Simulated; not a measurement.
**Convergence of Si7Ge with the half-step-shifted k-point mesh**

Method: DFT PBE, scalar-relativistic, plane waves, PAW.

```
Si Ge
1.0
     5.46540    0.00000    0.00000
     0.00000    5.46540    0.00000
     0.00000    0.00000    5.46540
Si Ge
7 1
Direct
  0.25262 0.25262 0.25262
  0.00000 0.50000 0.50000
  0.50000 0.50000 0.00000
  0.50000 0.00000 0.50000
  0.74738 0.25262 0.74738
  0.74738 0.74738 0.25262
  0.25262 0.74738 0.74738
  0.00000 0.00000 0.00000
```

| Property | Result |
| --- | --- |
| plane-wave cutoff | 420 eV |
| occupation rule | Gaussian smearing, 0.02 eV |
| spin treatment | unpolarised |

The atoms stay fixed while the half-step-shifted k-point mesh is varied. ΔE is the energy extrapolated to zero smearing, less that of the reference run (8×8×8 Γ-centred mesh, Gaussian smearing 0.02 eV). The cell isn't necessarily relaxed at this level. Pressure is positive in compression.

```tsv
shifted mesh	ΔE (meV/atom)	P (GPa)	largest change of a force component (eV/Å)	gap on mesh (eV)	irreducible points
2×2×2	84.1	2.07	0.008	2.130	1
4×4×4	1.49	1.72	0.000	1.035	4
6×6×6	0.05	1.72	0.000	0.745	10
```

Cost: 3 runs of about 0.33 core-minutes in all, on Intel Xeon Processor @ 2.50GHz (Skylake/Cascade Lake) (shared hosts).